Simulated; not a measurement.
Runs of the program on NbRh. Symmetry: P4/mmm, No. 123, tetragonal system. Conventional cell: a = 2.842 Å, b = 2.842 Å, c = 3.809 Å, α = 90.00°, β = 90.00°, γ = 90.00°. Rh (site symmetry 4/mmm) has 8 Nb at 2.77 Å and 4 Rh at 2.84 Å as nearest neighbours. Nb (site symmetry 4/mmm) is surrounded by 8 Rh at 2.77 Å and 4 Nb at 2.84 Å.

| task | level | spin | cell | k mesh | points for each segment of the path | gap on the mesh (eV) | pressure (GPa) | relaxed volume (Å³/atom) |
| --- | --- | --- | --- | --- | --- | --- | --- | --- |
| single point | B3LYP | off | as given | 5 × 5 × 4 | - | none | (b) | - |
| single point | HSE06 | SOC, no magnetisation | as given | 4 × 4 × 3 | - | none | 0.4 | - |
| relaxation of cell and atoms | HSE06 | off | relaxed | 5 × 5 × 4 | - | none | 0.0 | 15.45 |
| band structure | HSE03 | off | as given | 5 × 5 × 4 | 4 | none | 1.7 | - |
| relaxation of cell and atoms | B3LYP | off | relaxed | 5 × 5 × 4 | - | none | 0.0 | (a) |
| single point | PBE0 | SOC, no magnetisation | as given | 4 × 4 × 3 | - | none | 0.6 | - |
| single point | PBEsol0 | off | as given | 5 × 5 × 4 | - | none | -4.6 | - |
| single point | PBE0 | off | as given | 5 × 5 × 4 | - | none | (c) | - |

Alike in all rows: potentials or basis built-in PAW; cutoff (eV) 420; smearing fermi-dirac 0.05 eV; the mesh is coarse, so values aren't converged.

Problem. Estimate the missing entries.

Solution. (a) 16.08; (b) 11.0; (c) 1.3.

Caveats: all runs use coarse meshes; the PAW data sets come from PBE, with cores solved anew for the run's functional, which leaves a small shift of forces and pressure; the thresholds are loose for stress (some runs); the plane-wave basis is chosen anew once the cell has moved, so the energies of steps on either side of that aren't comparable (some runs).

A k mesh can miss the band edges, and rows without SOC leave out spin-orbit coupling on Nb, Rh.

A gap of «none» marks a metal or a gap under the smearing width.

Time and hardware: 8 timed runs behind this (inputs of 2 atoms) took 23 to 62 s of wall time each (median 46 s), on one NVIDIA H100 GPU, with 2 threads of AMD EPYC 7R13 (Zen 3). Among them: PBE0 single point, 23 s; HSE03 band structure, 31 s; HSE06 cell relaxation, 42 s; PBE0 single point with spin-orbit coupling, 49 s; B3LYP cell relaxation, 55 s; PBEsol0 single point, 62 s. This isn't a like-for-like benchmark. The hosts were shared with other jobs. The program was a development build.
